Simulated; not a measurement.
ScS:

```
Sc S
1.0
     0.00000    2.58300    2.58300
     2.58300    0.00000    2.58300
     2.58300    2.58300    0.00000
Sc S
1 1
Cartesian
  2.5830 2.5830 2.5830
  0.0000 0.0000 0.0000
```

| Quantity | Value |
| --- | --- |
| Program | unnamed code |
| Task | relaxation of cell and atoms |
| Functional | B3LYP |
| Potentials or basis | built-in PAW |
| Cutoff | 420 eV (not typed: the program's choice for these potentials) |
| k mesh | 5 × 5 × 5 |
| Occupations | fermi-dirac, width 0.05 eV |
| Spin | no spin polarisation |

At the start: volume 17.23 Å³/atom.

**Question.** How do energy, volume and symmetry change on relaxing?

**Answer.** It ends after 4 steps and the volume is 18.15 Å³/atom (+5.3 %); space group Fm-3m (No. 225, to 0.05 Å).

The path:
| step | energy change (eV) | largest force (eV/Å) | volume (Å³) |
| --- | --- | --- | --- |
| 1 | 0.0000 | 0.0000 | 34.47 |
| 2 | -0.0305 | 0.0000 | 36.51 |
| 3 | -0.0309 | 0.0000 | 36.31 |
| 4 | -0.0312 | 0.0000 | 36.31 |

Final structure:
```
CELL_PARAMETERS angstrom
0.00000 2.62824 2.62824
2.62824 0.00000 2.62824
2.62824 2.62824 0.00000
ATOMIC_POSITIONS crystal
Sc 0.50000 0.50000 0.50000
S 0.00000 0.00000 0.00000
```

Caveat: the k mesh is coarse (spacing up to 0.42 Å⁻¹), so the values aren't converged, least of all with exact exchange; the plane-wave basis is chosen anew once the cell has moved, so the energies of steps on either side of that aren't comparable; the PAW data sets come from PBE, with cores solved anew for the run's functional, which leaves a small shift of forces and pressure.

Time and hardware: the B3LYP cell relaxation behind this (2 atoms in its input) took 28 s (wall time) on 2 threads of Arm Neoverse V2, with a peak memory of 0.76 GiB. The command was `dft run input.yaml --threads 2 --pin off --max-ram 5632MiB --backend cpu --events-out ev --progress --plain --runs-dir out`. The host was shared, and the program was a development build.
